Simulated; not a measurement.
**Equation of state of ZrPt3**

```
CELL_PARAMETERS angstrom
3.90855 0.00000 0.00000
0.00000 3.90855 0.00000
0.00000 0.00000 3.90855
ATOMIC_POSITIONS crystal
Zr 0.00000 0.00000 0.00000
Pt 0.00000 0.50000 0.50000
Pt 0.50000 0.00000 0.50000
Pt 0.50000 0.50000 0.00000
```

Conventional cell: a = 3.909 Å, b = 3.909 Å, c = 3.909 Å, α = 90.00°, β = 90.00°, γ = 90.00°. Zr (atom 1) has 12 Pt at 2.76 Å as nearest neighbours. Pt (atom 2) is surrounded by 4 Zr at 2.76 Å and 8 Pt at 2.76 Å.

The geometry is COD entry 1522858, unchecked; take it as a test cell. The listed cell was then made from it by scaling, straining or moving an atom.

No spin–orbit coupling, which matters for the heavy atoms here.

Levels of theory: DFT, LDA, all-electron LAPW, scalar-relativistic; DFT, LDA, PAW with the program's default frozen-core files, scalar-relativistic.

For LAPW: a Γ-centred 9×9×9 k mesh, Fermi–Dirac smearing of 0.08 eV, basis error target 1 meV/atom, no spin polarisation. PAW takes a cutoff of 420 eV at this cell (files made with PBE, cores remade for this functional). The runs share mesh, smearing and spin set-up. Plane-wave (PAW) pressures include the program's estimate of the Pulay term.

The cell above is scaled evenly, with fractional coordinates and shape held.

```
V/V(cell)  V (Å³/atom)  P, LAPW (GPa)  P, PAW (GPa)
   1.0000       14.927          14.33         14.31
   1.0213       15.245           7.65          7.63
   1.0426       15.563           1.72          1.69
   1.0532       15.721          -0.99         -1.02
   1.0745       16.039          -5.95         -5.97
   1.0851       16.198          -8.22         -8.24
   1.1064       16.516         -12.36        -12.37
   1.1277       16.833         -16.02        -16.03
```

Q: What do Birch–Murnaghan fits to the pressures give?

A: LAPW: V0 = 15.66 Å³/atom, B0 = 265 GPa, B0′ = 4.9; PAW: V0 = 15.66 Å³/atom, B0 = 265 GPa, B0′ = 4.9.

PAW's V0 lies -0.01 % from the all-electron value and its B0 0.0 %. Symmetry fixes shape and coordinates here, so this is the relaxed modulus.

Run times: 16 timed runs behind this (inputs of 4 atoms) took 4.7 s to 2 min of wall time each (median 39 s), on one thread of Arm Neoverse V1 or Intel Xeon Platinum 8488C (Sapphire Rapids). Launch command: `dft run input.yaml --threads 1 --pin off --max-ram 4096MiB --backend cpu --events-out ev --progress --plain --runs-dir out`. The hosts were shared, so the times are rough. The program was a development build.
